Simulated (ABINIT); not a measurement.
Input of an ABINIT 10.8.3 (patched build) run:

File run.abi:

```
ndtset 7
getwfk -1
scalecart1 3*0.9795861087
scalecart2 3*0.9864848297
scalecart3 3*0.9932883884
scalecart4 3*1.0000000000
scalecart5 3*1.0066227096
scalecart6 3*1.0131594038
scalecart7 3*1.0196128224

pp_dirpath "./"
pseudos "Pb.GGA_PBE-JTH_sp.xml, Se.GGA_PBE-JTH.xml"

acell 8.1795146323 8.1795146323 8.1795146323
rprim
     0.0000000000     0.7071067812     0.7071067812
     0.7071067812     0.0000000000     0.7071067812
     0.7071067812     0.7071067812     0.0000000000
ntypat 2
znucl 82 34
natom 2
typat 1 2
xred
     0.0000000000     0.0000000000     0.0000000000
     0.5000000000     0.5000000000     0.5000000000

ecut 408.170794 eV
pawecutdg 30.0

kptopt 1
ngkpt 8 8 8
nshiftk 1
shiftk 0.0 0.0 0.0

ixc 14

nband 9
occopt 3
tsmear 0.05 eV

nstep 100
tolvrs 1.0e-9

iomode 3
prtwf 1
prtden 0
prteig 0
prtebands 0
```

Potentials or basis: JTH PAW PBE v2.0 sp.

The run is started by

```sh
$ abinit run.abi > log 2>&1
```

What does it give for the bulk modulus?

46 GPa (rough).

Estimate the equilibrium volume.

30.79 Å³/atom (rough: see the caveat).

Energy against volume, from the lowest point:
| volume (Å³/atom) | energy (meV/atom) |
| --- | --- |
| 26.951 | 84.37 |
| 27.524 | 58.70 |
| 28.097 | 38.34 |
| 28.671 | 22.62 |
| 29.244 | 11.27 |
| 29.818 | 3.90 |
| 30.391 | 0.00 |

Caveat: pressures at fixed basis lie under the slope of the energies; the minimum lies near or beyond the end of the volumes run; the PAW data sets were made with another functional, which shifts forces and pressure a little; this set keeps more shells in the core, which shifts pressures and gaps. The run has no spin-orbit coupling, so splittings on Pb are missing.

Timing: the revPBE equation of state behind this (2 atoms in its input) took 60 s of wall time on one thread of Arm Neoverse V1. The host was shared, so the time is rough.
